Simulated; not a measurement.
Write the native input for the program that does the following.

| Quantity | Value |
| --- | --- |
| Task | band structure |
| Functional | r2SCAN |
| Potentials or basis | all-electron LAPW, scalar-relativistic |
| Cutoff | 247 eV (chosen from the basis error) |
| Basis error allowed | 0.002 eV/atom |
| k mesh | 6 × 6 × 9 |
| Occupations | fermi-dirac, width 0.05 eV |
| Spin | no spin polarisation |

Hf:

```xyz
3
Lattice="4.9623 0.0000 0.0000 -2.4812 4.2975 0.0000 0.0000 0.0000 3.0862" Properties=species:S:1:pos:R:3 pbc="T T T"
Hf    0.0000    0.0000    0.0000
Hf    0.0000    2.8650    1.5431
Hf    2.4812    1.4325    1.5431
```

This isn't the form of Hf at room conditions, which is hcp.

The input as run:

input.yaml

```yaml
crystal:
  lattice:
    - [4.962329544, 0.0, 0.0]
    - [-2.481164772, 4.297503447, 0.0]
    - [0.0, 0.0, 3.08623225]
  atoms:
    - { symbol: Hf, position: [0.0, 0.0, 0.0] }
    - { symbol: Hf, position: [0.3333333333, 0.6666666667, 0.5] }
    - { symbol: Hf, position: [0.6666666667, 0.3333333333, 0.5] }
kpoints:
  mp_grid: { grid: [6, 6, 9] }
  band_path:
    path:
      - [0.0, 0.0, 0.0]
      - [0.5, 0.0, 0.0]
      - [0.3333333333, 0.3333333333, 0.0]
      - [0.0, 0.0, 0.0]
      - [0.0, 0.0, 0.5]
      - [0.5, 0.0, 0.5]
      - [0.3333333333, 0.3333333333, 0.5]
      - [0.0, 0.0, 0.5]
    npoints: 10
scf:
  occupations: { method: fermi_dirac, width: 0.05 }
hamiltonian:
  xc: r2scan
  pseudopotentials: { kind: all_electron, lapw: { basis_error: 0.002 } }
output:
  forces: true
  stress: true
  eigenvalues: true
```

Potentials or basis: all-electron LAPW, scalar-relativistic.

Command:

```console
$ dft run input.yaml --threads 2 --pin off --max-ram 8192MiB --backend cpu --events-out ev --progress --plain --runs-dir out
```

Results of the run:

```json
{"Pressure": "0.7 GPa", "Band gap along the path": "none (metal or under the smearing width)"}
```

Caveat: spin-orbit coupling is left out, which moves the levels of the heavy elements.

Wall time 36 s on 2 threads of Intel(R) Xeon(R) Platinum 8488C (Sapphire Rapids), on a shared host, peak memory 0.56 GiB.
